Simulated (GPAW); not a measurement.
Runs of GPAW 26.7.0 on NiO. The structure is cubic, space group Fm-3m (No. 225). The conventional cell has a = 4.183 Å, b = 4.183 Å, c = 4.183 Å, α = 90.00°, β = 90.00°, γ = 90.00°. Ni (site symmetry m-3m) has 6 O at 2.09 Å as nearest neighbours. Around O (site symmetry m-3m) lie 6 Ni at 2.09 Å. 

```csv
level,potentials or basis,spin,U,fixed moment (μB),gap on the mesh (eV),pressure (GPa),moment (μB)
LDA+U,"the program's PAW data sets (release 1.2.1) made for this functional, pw","collinear, zero start",Ni d U = 8 eV,-,none,(a),0.00
PBE+U,"GPAW PAW data sets (gpaw-data 1.2.1), pw","collinear, random start",Ni d U = 8 eV,-,none,-3.3,0.00
LDA+U,"the program's PAW data sets (release 1.2.1) made for this functional, pw","collinear, ferromagnetic start",Ni d U = 8 eV,4.0,-,73.3,4.00
LDA,"the program's PAW data sets (release 1.2.1) made for this functional, pw","collinear, ferromagnetic start",-,3.0,-,19.0,3.00
```

Alike in all rows: task single point; cell as given; k mesh 8 × 8 × 8; cutoff (eV) 800; smearing gaussian 0.05 eV.

Q: Fill in the values left out.

A: (a) -22.2.

Caveats: the stock nickel data set gives pressures a few GPa off other programs; the run has no moments, though such compounds are often magnetic (some runs); a magnetic state may lie lower (some runs); the total moment is fixed, so each spin has its own Fermi level (some runs); a cell with one magnetic atom can't hold antiferromagnetic order, which such compounds often take (some runs); the pressure on the cell as given is tens of GPa (some runs).

A gap of «none» marks a metal or a gap under the smearing width.

Wall times with 2 atoms in the input: LDA single point, 15 s; LDA+U single point (2 runs), 13 to 17 s each; PBE+U single point, 33 s. They ran on one thread of Intel Xeon 6975P-C (Granite Rapids). This isn't a like-for-like benchmark. The hosts were shared with other jobs.
